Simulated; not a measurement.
**SiC: a relaxation**

The task: find the equilibrium cell of SiC, and whether it has a gap.

Method: DFT PBE, scalar-relativistic, plane waves, PAW.

**Measured values to compare with.**

The hexagonal space group P6₃mc covers several stackings of SiC, so each value below belongs to the polytype named.

For 6H at 292 K, polarised infrared reflectance puts the E1(TO) mode at 797.5 cm⁻¹ and the LO mode for E ⊥ c at a wavelength of 10.26 µm [2]. The TO value is a one-oscillator fit to a gray crystal, with reflectance scaled to a 97% maximum; the colour is linked to impurities that should not affect the main band [2].

For E ∥ c, A1(TO) is fitted at 787.8 cm⁻¹; its position is hard to constrain but clearly below that for E ⊥ c [2]. The corresponding A1(LO) is 966.9 cm⁻¹ with one oscillator and 968.9 cm⁻¹ with four [2]. Compiled 6H dielectric constants along c are 10.03 (static) and 6.70 (high-frequency) [3]. Their ratio, about 1.5, matches the squared LO/TO frequency ratio; this is a consistency check rather than independent support, since static constants of SiC are commonly derived from phonon frequencies by this very relation.

The four-oscillator fit adds weak features at 836.0 (broad), 883.7 and 888.5 cm⁻¹; the source suggests that impurities are connected with the strength of the folded modes [2]. A synthetic moissanite gem shows a further weak mode at 970.0 cm⁻¹ for E ⊥ c, which the source finds consistent with zone folding [2].

Hard X-ray photoemission from n-type 4H wafers, through about 10 nm of annealed SiO₂ on the Si face, gives C 1s at 282.7 eV, alike for four annealing atmospheres [6]. For the N₂-annealed sample, Si 1s lies at 1840.5 ± 0.1 eV, and Si 2s at 151.8 and 151.9 ± 0.1 eV with 6 and 4 keV photons [6]. These energies depend on the Fermi level, so splittings compare better with theory than absolute positions.

Compiled 6H bond lengths are 1.886 Å (three bonds) and 1.894 Å (along the stacking axis) [7]. Compiled cyclotron-resonance masses for 6H are 0.66 ± 0.02 (perpendicular) and 1.85 ± 0.03 m₀ (parallel) for holes, and 0.48 ± 0.02 m₀ for electrons (perpendicular) [8].

The compiled 6H indirect gap, 3.02 eV, is labelled room temperature [4] but matches the known low-temperature excitonic gap. Zero-point motion and exciton binding both place such an edge below a static quasiparticle gap.

Raman lines of a natural 6H grain from siliceous breccia include A1(LO) at 963.0 ± 0.3 cm⁻¹, below both infrared results, and E2(TO) at 762.0 and 783.0 ± 0.3 cm⁻¹ [1]. The E2 lines are unusual, lying some 5 cm⁻¹ below their customary positions.

Several compiled values are doubtful. The 4H c axis of 10.053 Å [3] is roughly 0.3% short. The 6H expansion along a, 4.3 × 10⁻⁶ /K [5], is too high for room temperature, where about 3 × 10⁻⁶ /K is usual. The 4H exciton binding energy of 35 meV [9] compares with a usual 20 meV. The 6H "optical phonon energy" of 0.104 eV [10] falls between the zone-centre TO and LO energies and represents neither.

Sources

[1] "Insight into the structural, elastic and electronic properties of a new orthorhombic 6O-SiC polytype" (2020, doi:10.1038/s41598-020-64415-4)
[2] "Optical properties of silicon carbide for astrophysical applications I. New laboratory infrared reflectance spectra and optical constants" (2008, arXiv:0803.1210)
[3] a printed reference work, on basic parameters of silicon carbide polytypes
[4] a printed reference work, on semiconductor band gaps, excitons and lattice parameters
[5] a printed reference work, on material properties of III-nitride semiconductors and SiC
[6] "Effects of nitridation on SiC/SiO$_2$ structures studied by hard X-ray photoelectron spectroscopy" (2019, arXiv:1912.06592)
[7] a printed reference work, on structural, mechanical and thermal properties of silicon carbide polytypes
[8] a printed reference work, on effective masses and transport in group IV semiconductors
[9] a printed reference work, on zinc oxide ultraviolet photodetectors and wide-gap semiconductors
[10] a printed reference work, on MESFET devices and semiconductor material properties

Compared below:

A printed reference work, textbook reports, for a bulk crystal of SiC at 300 K: lattice constant a 3.0806 Å; lattice constant c 15.1173 Å.

The results are compared with them further down.

### 1 The system as given

The structure is hexagonal, space group P6_3mc (No. 186). The conventional cell has a = 3.077 Å, b = 3.077 Å, c = 15.098 Å, α = 90.00°, β = 90.00°, γ = 120.00°. Si (site symmetry 3m) has 4 C at 1.88 to 1.89 Å as nearest neighbours. Si (site symmetry 3m) is surrounded by 4 C at 1.89 Å. C (site symmetry 3m) is surrounded by 4 Si at 1.88 to 1.89 Å. Around C (site symmetry 3m) lie 4 Si at 1.89 Å.

Structure file:

```xyz
12
Lattice="3.0766 0.0000 0.0000 -1.5383 2.6644 0.0000 0.0000 0.0000 15.0981" Properties=species:S:1:pos:R:3 pbc="T T T"
Si    0.0000    1.7763   12.5765
Si    1.5383    0.8881    5.0275
Si    1.5383    0.8881   10.0629
Si    0.0000    1.7763    2.5138
Si    0.0000    0.0000    7.5450
Si    0.0000    0.0000   15.0940
C     0.0000    0.0000   13.2013
C     0.0000    0.0000    5.6522
C     0.0000    1.7763   10.6894
C     1.5383    0.8881    3.1404
C     1.5383    0.8881    8.1759
C     0.0000    1.7763    0.6269
```

The structure comes from the Materials Project (structure only).

### 2 Quick check of gap, pressure and forces

File input.yaml:

```yaml
crystal:
  lattice:
    - [3.07662101, 0.0, 0.0]
    - [-1.53831051, 2.66443195, 0.0]
    - [0.0, 0.0, 15.09808432]
  atoms:
    - { symbol: Si, position: [0.33333333, 0.66666667, 0.83298615] }
    - { symbol: Si, position: [0.66666667, 0.33333333, 0.33298615] }
    - { symbol: Si, position: [0.66666667, 0.33333333, 0.6665006] }
    - { symbol: Si, position: [0.33333333, 0.66666667, 0.1665006] }
    - { symbol: Si, position: [0.0, 0.0, 0.49972942] }
    - { symbol: Si, position: [0.0, 0.0, 0.99972942] }
    - { symbol: C, position: [0.0, 0.0, 0.87436641] }
    - { symbol: C, position: [0.0, 0.0, 0.37436641] }
    - { symbol: C, position: [0.33333333, 0.66666667, 0.70799678] }
    - { symbol: C, position: [0.66666667, 0.33333333, 0.20799678] }
    - { symbol: C, position: [0.66666667, 0.33333333, 0.54152164] }
    - { symbol: C, position: [0.33333333, 0.66666667, 0.04152164] }
basis:
  ecutwfc: 420
kpoints:
  mp_grid: { grid: [6, 6, 2] }
hamiltonian:
  xc: pbe
scf:
  occupations: { method: gaussian, width: 0.1 }
output:
  forces: true
  stress: true
  eigenvalues: true
```

Run with:

```console
$ dft run input.yaml --threads 4 --pin off --max-ram 8192MiB --backend cpu --events-out ev --progress --plain --runs-dir out
```

Log, cut to the lines that bear on the results:

```text
Warning: RAYON_NUM_THREADS=4 ignored (pool sized by the plan → 4); use --threads N
[...]
Pseudopotentials: kind: paw
Pseudopotential: Si, paw, valence charge 4, recommended cutoff 420 eV (normal), Si.paw
Pseudopotential: C, paw, valence charge 4, recommended cutoff 420 eV (normal), C.paw
Functional definition: PBE
[...]
Crystal: 12 atoms, lattice volume = 123.766 Å³
Basis set: ecut = 420 eV, 2415 PW (Γ), exchange–correlation on 48×48×216 points (8 copies of the dense FFT grid, shifted against one another)
Bands: 36, of which v1, the nominal top of the filled ones, is band 24 counted from 1 (23 counted from 0)
Symmetry: 12 space group operations
Space group: P63mc (ITA 186), of the structure as read, at distance tolerance 5.0e-5 Å
k-points: 14 of 72
[...]
SCF iter   1: F=—  HF=-5322.910001 eV  |F-HF|=—  |Δ(HF+E_count)|=         —  Δρ=2.46e-3  dr2=7.50e-3  ethr=1.77e-3  ⟨swp⟩=6.9  Hψ=2643  notcnv=0  defer=8
[...]
SCF iter   6: F=-5322.910470 eV  HF=-5322.910470 eV  |F-HF|=3.37e-9  |Δ(HF+E_count)|=   2.56e-7  Δρ=2.83e-6  dr2=7.69e-9  ethr=2.08e-10  ⟨swp⟩=8.8  Hψ=2136  notcnv=0
[...]
SCF converged after 6 iterations
Free energy (F): -5322.910470 eV
[...]
E sigma→0 (E₀):  -5322.910470 eV
Fermi energy:    10.579397 eV
[...]
--- Forces (eV/Å), atoms counted from 1 ---
  atom   1  Si     0.00000000    -0.00000000     0.00733043
  atom   2  Si    -0.00000000     0.00000000     0.00733043
  atom   3  Si     0.00000000    -0.00000000     0.00526464
  atom   4  Si    -0.00000000     0.00000000     0.00526464
  atom   5  Si     0.00000000    -0.00000000    -0.00462141
  atom   6  Si    -0.00000000     0.00000000    -0.00462141
  atom   7  C     -0.00000000     0.00000000     0.00075956
  atom   8  C      0.00000000    -0.00000000     0.00075956
[...]
--- Stress (GPa, compression-positive) ---
        4.016247      -0.000000       0.000000
       -0.000000       4.016247       0.000000
       -0.000000      -0.000000       3.765888
  P = ⅓ Tr σ = 3.9328 GPa (39.328 kbar)
--- Band table (eV; the first three rows and the last of 14) ---
[...]
```

Wall time 2 s (4 threads of Arm Neoverse V1, shared host); peak memory 0.39 GiB.

Read-out: pressure 3.9 GPa, largest force 0.01 eV/Å, gap on this mesh 2.02 eV. By this gap the next run takes a mesh of 12×12×2 and a smearing of 0.02 eV.

[end of part 1 of 2]
